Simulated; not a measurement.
The calculation used DFT PBE, scalar-relativistic, plane waves, PAW. All cells share a 420 eV cutoff and Γ-centred k meshes spaced at most 0.3 Å⁻¹ (0.19 for metals, 2π included).

These are static lattice energies at zero pressure. The comparison covers the computed candidates alone. For metals, differences of a few meV/atom aren't resolved. Spin–orbit coupling is left out. No run is spin-polarised.

4 distinct structures were compared, and 2 of them are shown here.

(1) Order these relaxed structures of Ta₃Ge by energy, lowest first, with the energy over the lowest of them.
A.

```cif
data_structure
_symmetry_space_group_name_H-M 'Pm-3m'
_symmetry_Int_Tables_number 221
_cell_length_a 4.1105
_cell_length_b 4.1105
_cell_length_c 4.1105
_cell_angle_alpha 90.000
_cell_angle_beta 90.000
_cell_angle_gamma 90.000
_cell_volume 69.45
loop_
_atom_site_label
_atom_site_type_symbol
_atom_site_symmetry_multiplicity
_atom_site_Wyckoff_symbol
_atom_site_fract_x
_atom_site_fract_y
_atom_site_fract_z
_atom_site_occupancy
Ta1 Ta 3 c 0.00000 0.50000 0.50000 1
Ge1 Ge 1 a 0.00000 0.00000 0.00000 1
```

B.

```cif
data_structure
_symmetry_space_group_name_H-M 'P4_2/n:1'
_symmetry_Int_Tables_number 86
_cell_length_a 10.3090
_cell_length_b 10.3090
_cell_length_c 5.2717
_cell_angle_alpha 90.000
_cell_angle_beta 90.000
_cell_angle_gamma 90.000
_cell_volume 560.26
loop_
_atom_site_label
_atom_site_type_symbol
_atom_site_symmetry_multiplicity
_atom_site_Wyckoff_symbol
_atom_site_fract_x
_atom_site_fract_y
_atom_site_fract_z
_atom_site_occupancy
Ta1 Ta 8 g 0.64967 0.51755 0.72041 1
Ta2 Ta 8 g 0.41479 0.09884 0.53239 1
Ta3 Ta 8 g 0.81194 0.71246 0.48580 1
Ge1 Ge 8 g 0.79638 0.97158 0.28301 1
```

Results:

(1) B (0 meV/atom), A (210 meV/atom).

Run times: 6 of the runs behind this (PBE cell relaxation; inputs of 2 to 32 atoms) took 32 s to 11 min of wall time each (median 84 s), on 1 to 4 threads of Arm Neoverse V1 or Arm Neoverse V2 (where recorded). Launch command of the longest: `dft run input.yaml --threads 4 --pin off --max-ram 10240MiB --backend cpu --events-out ev --progress --plain --runs-dir out`. Some hosts were shared with other jobs. The program was a development build.
